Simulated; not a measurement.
A crystal relaxed with r2SCAN+rVV10 in a PAW code has space group P3m1 (No. 156) and a = 3.642 Å, c = 5.172 Å.

```
atom  site       x       y       z
  Pt    1b  0.3333  0.6667  0.0079
  Se    1a  0.0000  0.0000  0.7517
  Xx    1c  0.6667  0.3333  0.2404
```

The r2SCAN gap is indirect, 0.24 eV (Γ to k = (0, 0.284, 0.296)), below the direct gap of 0.77 eV at k = (0, 0.284, 0.296). With HSE06 the valence top lies at Γ and the conduction bottom at k = (0, 0.284, 0.296), 0.53 eV higher; the smallest vertical gap, at k = (0, 0.284, 0.296), is 1.22 eV. Meshes: r2SCAN 12×12×6, HSE06 6×6×4. r2SCAN's ε∞ is 21.6 along x and y, 13.7 along z.

Task: Which element is Xx?
A. Te
B. O
C. S

Result: C. Xx is S: PtSeS (P3m1) from a database structure. Around Pt lie 3 S at 2.42 Å and 3 Se at 2.49 Å; around Se lie 3 Pt at 2.49 Å; around S lie 3 Pt at 2.42 Å.

Calculated for a static, non-magnetic cell.

No spin-orbit coupling is included; it can move band edges with weight on the heavy atoms by tenths of an eV.

Where an edge lies off the special points, it is a point of the mesh or the k point where a search put PBE's edge or least direct gap, reused for the other functionals, whose own edges may lie a little apart.

Coordinates of k points refer to the reciprocal vectors of the primitive cell of the runs.

The meshes of the hybrids are coarse, so their gaps aren't converged to the digits shown.

Cost: 8 timed runs behind this (inputs of 3 atoms) took 6.5 s to 3.6 min of wall time each (median 57 s), on 2 threads of Intel Xeon Platinum 8488C (Sapphire Rapids). Of these: PBE band structure, 6.5 s; r2SCAN single point, 11 s; r2SCAN+rVV10 relaxation, 89 s; HSE06 single point, 1.7 min. The times give a sense of scale, and aren't a controlled comparison. The hosts were shared, and the program was a development build.
